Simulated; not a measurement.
# YbS: frozen-core PAW against all-electron methods

```
CELL_PARAMETERS angstrom
0.00000 2.83850 2.83850
2.83850 0.00000 2.83850
2.83850 2.83850 0.00000
ATOMIC_POSITIONS crystal
Yb 0.50000 0.50000 0.50000
S 0.00000 0.00000 0.00000
```

Atoms are numbered in the order listed.

The cell comes from COD entry 1538573, which wasn't checked; take it as a given geometry.

Semilocal functionals without a Hubbard term describe localised f shells poorly; where the shell is localised, the real material differs.

No spin–orbit coupling, which matters for the heavy atoms here.

Levels of theory: DFT, PBE, PAW with the program's default frozen-core files, scalar-relativistic; DFT, PBE, all-electron LAPW, scalar-relativistic.

For PAW: a Γ-centred 11×11×11 k mesh, Fermi–Dirac smearing of 0.03 eV, cutoff 420 eV, no spin polarisation. LAPW targets a basis error of 1 meV/atom. The runs share mesh, smearing and spin set-up. Plane-wave (PAW) pressures include the program's estimate of the Pulay term.

Stress and pressure are positive in compression.

Levels count from the Fermi level.

PAW results:

```csv
quantity,PAW
pressure (GPa),-2.77
highest filled level at W (eV),-0.211
lowest empty level at W (eV),2.509
highest filled level at U (eV),-0.190
lowest empty level at U (eV),1.120
highest filled level at Γ (eV),-0.225
lowest empty level at Γ (eV),0.009
```

**Question.** What does LAPW (all electrons) give for the same quantities?

**Answer.** 
```csv
quantity,LAPW
pressure (GPa),-2.75
highest filled level at W (eV),-0.211
lowest empty level at W (eV),2.510
highest filled level at U (eV),-0.190
lowest empty level at U (eV),1.122
highest filled level at Γ (eV),-0.225
lowest empty level at Γ (eV),0.009
```

Cost: of two timed runs behind this (inputs of 2 atoms), the shorter took 14 s of wall time and the longer 28 s, on one thread (processor not recorded). The program was a development build.
